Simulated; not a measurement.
Starting structure of a cell relaxation (symmetry kept):

```
CELL_PARAMETERS angstrom
4.53217 0.00000 0.00000
-2.26608 3.92497 0.00000
0.00000 0.00000 5.50638
ATOMIC_POSITIONS crystal
Mn 0.00000 0.00000 0.00000
Mn 0.00000 0.00000 0.50000
Mn 0.33333 0.66667 0.75000
Mn 0.66667 0.33333 0.25000
Sn 0.33333 0.66667 0.25000
Sn 0.66667 0.33333 0.75000
```

These are results of DFT r2SCAN, scalar-relativistic, plane waves, PAW, not measurements.

Plane waves to 500 eV, a k mesh through Γ of 12×12×8 on the computed 6-atom cell and Gaussian smearing (0.10 eV); collinear spin from starting moments 3.9 3.9 3.65 3.65 -0.14 -0.14 μB.

**Question.** What does it relax to?

**Answer.** The volume rises by 0.32 Å³/atom to 16.65 Å³/atom, and the energy falls by 1.4 meV/atom. The cell ends with a moment of 13.86 μB (only this magnetic start was tried). Final structure:
```cif
data_structure
_symmetry_space_group_name_H-M 'P6_3/mmc'
_symmetry_Int_Tables_number 194
_cell_length_a 4.5604
_cell_length_b 4.5604
_cell_length_c 5.5467
_cell_angle_alpha 90.000
_cell_angle_beta 90.000
_cell_angle_gamma 120.000
_cell_volume 99.90
loop_
_atom_site_label
_atom_site_type_symbol
_atom_site_symmetry_multiplicity
_atom_site_Wyckoff_symbol
_atom_site_fract_x
_atom_site_fract_y
_atom_site_fract_z
_atom_site_occupancy
Mn1 Mn 2 a 0.00000 0.00000 0.00000 1
Mn2 Mn 2 d 0.33333 0.66667 0.75000 1
Sn1 Sn 2 c 0.33333 0.66667 0.25000 1
```

The state reached may not be the lowest one. Only parallel moments were tried here.

Cost: 1 run of about 14 core-minutes, on Intel Xeon Platinum 8375C (Ice Lake) (shared hosts).